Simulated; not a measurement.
**NaRhO₂: the gap against volume**

NaRhO₂, R-3m, a = 3.116 Å, c = 15.321 Å. The structure is a COD entry; whether it is the stable form wasn't checked. The program: r2SCAN, PAW, 500 eV, Γ-centred 12×12×12 mesh on 4 atoms, Gaussian smearing 0.02 eV; no spin polarisation. Shape and atoms are relaxed at each volume; x = ln(V/V0) with V0 = 10.737 Å³/atom. The gap is read at the mesh points alone.

```
      x gap y (eV)
-0.0619       1.891
-0.0305       1.822
 0.0000           ?
 0.0296       1.697
 0.0583       1.641
```

Fit a straight line to the other rows, give the volume deformation potential of the gap and its pressure coefficient, and predict the missing gap. B0 = 129.2 GPa.

Means x = -0.001125, y = 1.7628; Σ(Δx)² = 0.009032, ΣΔxΔy = -0.01879; the slope is their ratio. y = 1.7604 − 2.0804 x. The slope is the deformation potential a = dE_g/d ln V = -2.08 eV, and dE_g/dP = −a/B0 = 16.1 meV/GPa. At x = 0.0000 the fit asked for gives 1.760 eV. The run gave 1.758 eV, so the fit is 0.002 eV too high, within twice the rms miss on the fitted rows (0.002 eV).

Semilocal functionals give gaps under the measured ones; changes of the gap mostly carry over better.

Cost: 5 runs of about 7.7 core-minutes in all, on Intel Xeon Platinum 8259CL (Skylake/Cascade Lake) (shared hosts).